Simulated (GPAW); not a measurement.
# ScF3 (Pm-3m) in GPAW: settings compared

The runs below take ScF3 through band structure, equation of state, with LDA, optB88-vdW.

Everything below comes from runs of GPAW 26.7.0. Logs are shortened: lines on timing, memory, paths and dates and some standing lists are left out, and cuts for length are marked. The log counts tension as positive stress, the text compression.

### Step 1. The structure

The structure is cubic, space group Pm-3m (No. 221). The conventional cell has a = 4.012 Å, b = 4.012 Å, c = 4.012 Å, α = 90.00°, β = 90.00°, γ = 90.00°. Sc (site symmetry m-3m) is surrounded by 6 F at 2.01 Å. F (site symmetry 4/mmm) has 2 Sc at 2.01 Å as nearest neighbours.

### Step 2. Band structure, LDA

File run.py:

```python
from ase.dft.bandgap import bandgap
from ase.io import read, write
from ase.units import GPa
from gpaw import GPAW, PW

atoms = read('ScF3.cif')

calc = GPAW(mode=PW(800),
            xc='LDA',
            kpts={'size': (6, 6, 6), 'gamma': True},
            occupations={'name': 'fermi-dirac', 'width': 0.05},
            setups={'F': 'v2'},
            nbands=-14,
            convergence={'density': 1e-05, 'energy': 1e-05},
            maxiter=150,
            txt='gpaw.txt')
atoms.calc = calc
energy = atoms.get_potential_energy()
forces = atoms.get_forces()
stress = atoms.get_stress()
calc.write('gs.gpw')
write('result.traj', atoms)
print(f'Energy: {energy:.6f} eV')
print('Forces (eV/A):')
print(forces.round(4))
print('Stress (GPa):', (stress / GPa).round(3))
print('Fermi level:', round(calc.get_fermi_level(), 4), 'eV')
print(f'Gap: {bandgap(calc)[0]:.4f} eV, direct: {bandgap(calc, direct=True)[0]:.4f} eV')

path = atoms.cell.bandpath('GXMGRX,MR', npoints=100, eps=1e-4)
bs_calc = calc.fixed_density(kpts=path, symmetry='off', nbands=-26,
                             convergence={'bands': 'CBM+6.0', 'eigenstates': 1e-6}, txt='bands.txt')
bs = bs_calc.band_structure()
bs.write('bs.json')
print(f'Gap on the path: {bandgap(bs_calc)[0]:.4f} eV')
```

File ScF3.cif:

```cif
data_ScF3
_cell_length_a 4.01245000
_cell_length_b 4.01245000
_cell_length_c 4.01245000
_cell_angle_alpha 90.00000000
_cell_angle_beta 90.00000000
_cell_angle_gamma 90.00000000
_space_group_name_H-M_alt 'Pm-3m'
_space_group_name_Hall '-P 4 2 3'
_space_group_IT_number 221
loop_
_space_group_symop_operation_xyz
'x,y,z'
'-x,-y,-z'
'-y,x,z'
'y,-x,-z'
'-x,-y,z'
'x,y,-z'
'y,-x,z'
'-y,x,-z'
'x,-y,-z'
'-x,y,z'
'-y,-x,-z'
'y,x,z'
'-x,y,-z'
'x,-y,z'
'y,x,-z'
'-y,-x,z'
'z,x,y'
'-z,-x,-y'
'z,-y,x'
'-z,y,-x'
'z,-x,-y'
'-z,x,y'
'z,y,-x'
'-z,-y,x'
'-z,x,-y'
'z,-x,y'
'-z,-y,-x'
'z,y,x'
'-z,-x,y'
'z,x,-y'
'-z,y,x'
'z,-y,-x'
'y,z,x'
'-y,-z,-x'
'x,z,-y'
'-x,-z,y'
'-y,z,-x'
'y,-z,x'
'-x,z,y'
'x,-z,-y'
'-y,-z,x'
'y,z,-x'
'-x,-z,-y'
'x,z,y'
'y,-z,-x'
'-y,z,x'
'x,-z,y'
'-x,z,-y'
loop_
_atom_site_label
_atom_site_type_symbol
_atom_site_symmetry_multiplicity
_atom_site_Wyckoff_symbol
_atom_site_fract_x
_atom_site_fract_y
_atom_site_fract_z
_atom_site_occupancy
Sc1 Sc 1 a 0.0000000000 0.0000000000 0.0000000000 1
F1 F 3 d 0.0000000000 0.0000000000 0.5000000000 1
```

Potentials or basis: the program's PAW data sets (release 1.2.1) made for this functional, newer versions, pw.

Command:

```console
> OMP_NUM_THREADS=1 python run.py
```

gpaw.txt:

```text
__  _  _
 | _ |_)|_||  |
 |__||  | ||/\| - 26.7.0

Input parameters:
  mode=PW(ecut=800.0),
  convergence={'density': 1e-05, 'energy': 1e-05},
  kpts=MonkhorstPack(size=(6, 6, 6), gamma=True),
  maxiter=150,
  nbands=-14,
  occupations=Occupations(name='fermi-dirac', width=0.05),
  setups={'F': 'v2'},
  xc=XC(name='LDA')

Diagonalizing LCAO Hamiltonian
Converting LCAO to pw mode
   .---------.
  /|         |
 * |         |
 | |         |
 | |         |
 F .---------.
 |F         /
 Sc---F----*

Atoms  # Å, Bohr magnetons
|   | symbol |        x |        y |        z |    initial magnetic moments |
|---|--------|----------|----------|----------|-----------------------------|
| 0 |     Sc | 0.000000 | 0.000000 | 0.000000 | ( 0.0000,  0.0000,  0.0000) |
| 1 |      F | 0.000000 | 0.000000 | 2.006225 | ( 0.0000,  0.0000,  0.0000) |
| 2 |      F | 2.006225 | 0.000000 | 0.000000 | ( 0.0000,  0.0000,  0.0000) |
| 3 |      F | 0.000000 | 2.006225 | 0.000000 | ( 0.0000,  0.0000,  0.0000) |

Unit cell  # Å
| periodic |        x |        y |        z |  lengths |    angles |
|----------|----------|----------|----------|----------|-----------|
|      yes | 4.012450 | 0.000000 | 0.000000 | 4.012450 | 90.000000 |
|      yes | 0.000000 | 4.012450 | 0.000000 | 4.012450 | 90.000000 |
|      yes | 0.000000 | 0.000000 | 4.012450 | 4.012450 | 90.000000 |

Number of symmetries: 48
Symmetry operations  # r_c * U_cc + t_c -> r_c
|    | kind |            matrix            |
|----|------|------------------------------|
|  0 |  E   |  1, 0, 0,  0, 1, 0,  0, 0, 1 |
|  1 |  σ   |  1, 0, 0,  0, 1, 0,  0, 0,-1 |
|  2 |  σ   |  1, 0, 0,  0, 0, 1,  0, 1, 0 |
|  3 |  C4  |  1, 0, 0,  0, 0, 1,  0,-1, 0 |
|  4 |  C4  |  1, 0, 0,  0, 0,-1,  0, 1, 0 |
|  5 |  σ   |  1, 0, 0,  0, 0,-1,  0,-1, 0 |
|  6 |  σ   |  1, 0, 0,  0,-1, 0,  0, 0, 1 |
|  7 |  C2  |  1, 0, 0,  0,-1, 0,  0, 0,-1 |
|  8 |  σ   |  0, 1, 0,  1, 0, 0,  0, 0, 1 |
|  9 |  C2  |  0, 1, 0,  1, 0, 0,  0, 0,-1 |
| 10 |  C3  |  0, 1, 0,  0, 0, 1,  1, 0, 0 |
| 11 |  S6  |  0, 1, 0,  0, 0, 1, -1, 0, 0 |
| 12 |  S6  |  0, 1, 0,  0, 0,-1,  1, 0, 0 |
| 13 |  C3  |  0, 1, 0,  0, 0,-1, -1, 0, 0 |
| 14 |  C4  |  0, 1, 0, -1, 0, 0,  0, 0, 1 |
| 15 |  S4  |  0, 1, 0, -1, 0, 0,  0, 0,-1 |
| 16 |  C3  |  0, 0, 1,  1, 0, 0,  0, 1, 0 |
| 17 |  S6  |  0, 0, 1,  1, 0, 0,  0,-1, 0 |
| 18 |  σ   |  0, 0, 1,  0, 1, 0,  1, 0, 0 |
| 19 |  C4  |  0, 0, 1,  0, 1, 0, -1, 0, 0 |
| 20 |  C2  |  0, 0, 1,  0,-1, 0,  1, 0, 0 |
| 21 |  S4  |  0, 0, 1,  0,-1, 0, -1, 0, 0 |
| 22 |  S6  |  0, 0, 1, -1, 0, 0,  0, 1, 0 |
| 23 |  C3  |  0, 0, 1, -1, 0, 0,  0,-1, 0 |
| 24 |  S6  |  0, 0,-1,  1, 0, 0,  0, 1, 0 |
| 25 |  C3  |  0, 0,-1,  1, 0, 0,  0,-1, 0 |
| 26 |  C4  |  0, 0,-1,  0, 1, 0,  1, 0, 0 |
| 27 |  σ   |  0, 0,-1,  0, 1, 0, -1, 0, 0 |
| 28 |  S4  |  0, 0,-1,  0,-1, 0,  1, 0, 0 |
| 29 |  C2  |  0, 0,-1,  0,-1, 0, -1, 0, 0 |
| 30 |  C3  |  0, 0,-1, -1, 0, 0,  0, 1, 0 |
| 31 |  S6  |  0, 0,-1, -1, 0, 0,  0,-1, 0 |
| 32 |  C4  |  0,-1, 0,  1, 0, 0,  0, 0, 1 |
| 33 |  S4  |  0,-1, 0,  1, 0, 0,  0, 0,-1 |
| 34 |  S6  |  0,-1, 0,  0, 0, 1,  1, 0, 0 |
| 35 |  C3  |  0,-1, 0,  0, 0, 1, -1, 0, 0 |
| 36 |  C3  |  0,-1, 0,  0, 0,-1,  1, 0, 0 |
| 37 |  S6  |  0,-1, 0,  0, 0,-1, -1, 0, 0 |
| 38 |  σ   |  0,-1, 0, -1, 0, 0,  0, 0, 1 |
| 39 |  C2  |  0,-1, 0, -1, 0, 0,  0, 0,-1 |
| 40 |  σ   | -1, 0, 0,  0, 1, 0,  0, 0, 1 |
| 41 |  C2  | -1, 0, 0,  0, 1, 0,  0, 0,-1 |
| 42 |  C2  | -1, 0, 0,  0, 0, 1,  0, 1, 0 |
| 43 |  S4  | -1, 0, 0,  0, 0, 1,  0,-1, 0 |
[... 77 lines left out ...]
  F:
    name:    Fluorine
    Z:       9.0
    valence: 7
    core:    2
    charge:  0.0  # [|e|]
    compensation charges:
      type: gauss
      rc: 0.19  # [Å]
      lmax: 2
    cutoffs:
      filter: 0.74  # [Å]
      core: 0.75  # [Å]
    projectors
    | kind |    occ | energy [eV] | rcut [Å] |
    |------|--------|-------------|----------|
    |   2s |  2.000 |     -29.649 |    0.635 |
    |   2p |  5.000 |     -11.295 |    0.741 |
    |    s |        |      -2.437 |    0.635 |
    |    p |        |      15.916 |    0.741 |
    |    d |        |       0.000 |    0.741 |

    Using partial waves for F as LCAO basis

Reference energy: -28838.761704  # eV

eigensolver:
  PPCG
  Converge bands: occupied
  niter=2

density mixing:
  MSR1-Mixer
  Pratt-step length: 0.05
  Maximum mixing coefficient: 0.75
  Old densities: 10
  SVD Regularization: 0.005
  Good broyden scale: 1.0
  Trust region scale: 1.0
  Backstep threshold: 4.0
  History deletion threshold: 6.0
  Fourier metric: weight=20.0, sigma=0.015

occupation numbers:
  Fermi-Dirac:
    width: 0.0500  # eV

poisson solver:
  ecut: 6400.0  # eV

xc functional:
  name: None

convergence criteria:
- Maximum integral of absolute [dens]ity change: 1e-05 electrons / valence electron
- Maximum [total energy] change in last 3 cyles: 1e-05 eV / valence electron
- Maximum integral of absolute [eigenst]ate change: 4e-08 eV^2 / valence electron
maximum number of iterations: 150

SCF iterations
|iter     | |      energy | eigst |  dens |
|---------|-|-------------|-------|-------|
|iter:   1| |  -30.216000 | -0.03 |       |
|iter:   2| |  -29.664204 | -1.69 | -1.02 |
|iter:   3| |  -28.140143 | -0.69 | -1.07 |
|iter:   4| |  -28.117659 | -2.46 | -1.61 |
|iter:   5| |  -28.111756 | -3.32 | -1.88 |
|iter:   6| |  -28.111672 | -4.79 | -3.02 |
|iter:   7| |  -28.111681c| -5.73 | -3.37 |
|iter:   8| |  -28.111683c| -6.98 | -3.85 |
|iter:   9| |  -28.111683c| -8.34c| -5.16c|

Converged in 9 steps
Energy contributions relative to reference atoms: (reference = -28838.761704)

Energy contributions:
  Kinetic:          20.488670
  Coulomb:         -24.621055
  Zero:             -0.186053
  External:          0.000000
  Xc:              -23.793244
  Entropy:           0.000000
  Spinorbit:         0.000000
  ----------------------------
  Free energy:     -28.111683
  Extrapolated:    -28.111683

dipole moment: (-32.960570, -32.960570, -32.960570)  # |e|*Ang

Fermi level: -0.209
Eigenvalues  # (at kpt = [0.000, 0.000, 0.000])
| band index |      eig [eV] | occ [0-2] |
|------------|---------------|-----------|
|          0 |       -48.050 |     2.000 |
|        ... |               |           |
|          8 |        -4.411 |     2.000 |
|          9 |        -4.411 |     2.000 |
|         10 |        -3.245 |     2.000 |
|         11 |        -3.245 |     2.000 |
|         12 |        -3.245 |     2.000 |
|         13 |        -3.199 |     2.000 |
[... 8 lines left out ...]
|         22 |        13.227 |     0.000 |
|         23 |        13.227 |     0.000 |
|        ... |               |           |
|         29 |        19.030 |     0.000 |

Gap: 6.196 eV
Transition (v -> c):
  (s=0, k=19, n=15, [0.50, 0.50, 0.50]) -> (s=0, k=0, n=16, [0.00, 0.00, 0.00])
Direct/indirect transitions are different
Direct gap: 6.738 eV
Transition at: (s=0, k=0, n=15, [0.00, 0.00, 0.00])

Forces  # eV/Ang
|        x |        y |        z |
|----------|----------|----------|
|  0.00000 |  0.00000 |  0.00000 |  # Sc   0
|  0.00000 |  0.00000 |  0.00000 |  # F    1
|  0.00000 | -0.00000 | -0.00000 |  # F    2
| -0.00000 |  0.00000 | -0.00000 |  # F    3

Stress tensor  # eV/Ang^3
|        x |        y |        z |
|----------|----------|----------|
| 0.024001 | 0.000000 | 0.000000 |
| 0.000000 | 0.024001 | 0.000000 |
| 0.000000 | 0.000000 | 0.024001 |

# Writing to gs.gpw (mode='')
```

stdout:

```text
Energy: -28.111683 eV
Forces (eV/A):
[[ 0.  0.  0.]
 [ 0.  0.  0.]
 [ 0. -0. -0.]
 [-0.  0. -0.]]
Stress (GPa): [3.845 3.845 3.845 0.    0.    0.   ]
Fermi level: -0.209 eV
Gap: 6.1963 eV, direct: 6.7382 eV
Gap on the path: 6.1963 eV
```

bands.txt:

```text
Diagonalizing LCAO Hamiltonian
Converting LCAO to pw mode
convergence criteria:
- Maximum integral of absolute [eigenst]ate change: 1e-06 eV^2 / valence electron
maximum number of iterations: 150

SCF iterations
|iter     | |      energy | eigst |  dens |
[... 107 lines left out ...]
         [0.5       , 0.5       , 0.19230769],
         [0.5       , 0.5       , 0.23076923],
         [0.5       , 0.5       , 0.26923077],
         [0.5       , 0.5       , 0.30769231],
         [0.5       , 0.5       , 0.34615385],
         [0.5       , 0.5       , 0.38461538],
         [0.5       , 0.5       , 0.42307692],
         [0.5       , 0.5       , 0.46153846],
         [0.5       , 0.5       , 0.5       ]])),
  maxiter=150,
  nbands=-26,
  occupations=Occupations(name='fermi-dirac', width=0.05),
  setups={'F': 'v2'},
  symmetry=Symmetry(point_group=False, time_reversal=False),
  xc=XC(name='LDA')
```

Run time: 2.8 min. Hardware: 1 thread of Arm Neoverse V1, shared host; peak memory 0.54 GiB.

What came out:

- Free energy: -28.1117 eV
- Pressure: -3.8 GPa
- Band gap on the k mesh: 6.20 eV, indirect (least direct gap 6.74 eV)
- Band gap along the path: 6.20 eV, indirect (least direct gap 6.74 eV)

Levels at the corners of the path, in eV from the valence-band top:
| point | band 12 | band 13 | band 14 | band 15 | band 16 | band 17 | band 18 | band 19 | band 20 | band 21 |
| --- | --- | --- | --- | --- | --- | --- | --- | --- | --- | --- |
| Γ | -0.59 | -0.59 | -0.54 | -0.54 | -0.54 | 6.20 | 6.20 | 6.20 | 7.63 | 7.95 |
| X | -1.17 | -1.17 | -0.72 | -0.55 | -0.55 | 6.24 | 7.11 | 7.11 | 7.98 | 9.17 |
| M | -1.15 | -1.15 | -0.96 | -0.96 | -0.01 | 7.15 | 7.15 | 7.80 | 8.64 | 10.77 |
| Γ | -0.59 | -0.59 | -0.54 | -0.54 | -0.54 | 6.20 | 6.20 | 6.20 | 7.63 | 7.95 |
| R | -2.30 | -2.30 | 0.00 | 0.00 | 0.00 | 7.84 | 7.84 | 7.84 | 10.77 | 10.77 |
| X | -1.17 | -1.17 | -0.72 | -0.55 | -0.55 | 6.24 | 7.11 | 7.11 | 7.98 | 9.17 |
| M | -1.15 | -1.15 | -0.96 | -0.96 | -0.01 | 7.15 | 7.15 | 7.80 | 8.64 | 10.77 |
| R | -2.30 | -2.30 | 0.00 | 0.00 | 0.00 | 7.84 | 7.84 | 7.84 | 10.77 | 10.77 |

A hybrid or GW would open this gap; LDA tends to underestimate it.

(Continued in part 2 of 2.)
